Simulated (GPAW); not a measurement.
Crystal: MnPt.

```xyz
2
Lattice="2.8300 0.0000 0.0000 0.0000 2.8300 0.0000 0.0000 0.0000 3.6600" Properties=species:S:1:pos:R:3 pbc="T T T"
Pt    1.4150    1.4150    1.8300
Mn    0.0000    0.0000    0.0000
```

Base run:

```yaml
Program: GPAW 26.7.0
Functional: PBEsol
Potentials_or_basis: PAW data sets generated in the run's folder for this functional
Cutoff: 600 eV
Basis: pw
k_mesh: 9 × 9 × 7
Occupations: fermi-dirac, width 0.05 eV
Spin: collinear spin, ferromagnetic start
Starting_moments: "[0.0, 4.0] μB"
```

Its results: pressure -3.7 GPa; net moment 4.10 μB per cell; site moments Pt +0.34; Mn +3.58 μB.

Problem. After a change of settings the same cell gave: pressure 12.5 GPa; net moment 4.03 μB per cell; site moments Pt +0.35; Mn +3.53 μB. Which change was it?
A. functional from PBEsol to BLYP
B. occupations from fermi-dirac, width 0.05 eV to gaussian, width 0.05 eV
C. functional from PBEsol to LDA; potentials or basis from PAW data sets generated in the run's folder for this functional to the program's PAW data sets (release 1.2.1) made for this functional

Solution. A.

BLYP binds less tightly than PBEsol, so the same cell stands under more pressure.

Not every run made on this cell is shown here.

Wall-clock times with 2 atoms in the input: PBEsol single point (2 runs), 62 to 80 s each; LDA band structure, 99 s; BLYP band structure, 1.9 min. They ran on one thread of Arm Neoverse V1 or Arm Neoverse V2. The times give a sense of scale, and aren't a controlled comparison. The hosts were shared with other jobs.
